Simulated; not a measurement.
# Compressing RuSi: a fit and a missing row

RuSi, Pm-3m, a = 2.913 Å. The structure is a Materials Project entry; whether it is the stable form wasn't checked. The program: r2SCAN, PAW, 500 eV, Γ-centred 14×14×14 mesh on 2 atoms, Gaussian smearing 0.10 eV; no spin polarisation. Symmetry fixes shape and atoms, so the cell is only scaled; pressure is positive in compression.

```
V (Å³/atom) P (GPa)
     11.618        ?
     11.989     9.22
     12.360     0.00
     12.731    -7.74
     13.101   -14.22
```

Q: Take V0 = 12.360 Å³/atom, fit the third-order Birch–Murnaghan form to the other rows, and predict the missing pressure.

A: With the Eulerian strain f = ½[(V0/V)^(2/3) − 1] and y = P/[3f(1 + 2f)^(5/2)], the form is the line y = B0 + 1.5 B0 (B0′ − 4) f. Rows (f, y): 0.01026, 284.7; -0.00976, 277.7; -0.01904, 274.3. Means f = -0.006180, y = 278.90; Σ(Δf)² = 0.0004485, ΣΔfΔy = 0.1588; the slope is their ratio. y = 281.1 + 354.1 f GPa, so B0 = 281.1 GPa and B0′ = 4 + 2 × (354.1)/(3 × 281.1) = 4.84. At V = 11.618, f = 0.02107, y = 288.56 and P = 20.22 GPa. The run gave 20.16 GPa, so the fit is 0.06 GPa too high, a small miss on the scale of the series. The form still works here, 33 % of the fitted range beyond its end.

Wall-clock times with 2 atoms in the input, where recorded: r2SCAN single point (4 runs), 3.3 to 4 s each; r2SCAN cell relaxation, 14 s. They ran on one thread of Intel Xeon Platinum 8488C (Sapphire Rapids). Each time covers all that its run computed. The hosts were shared with other jobs. The program was a development build.
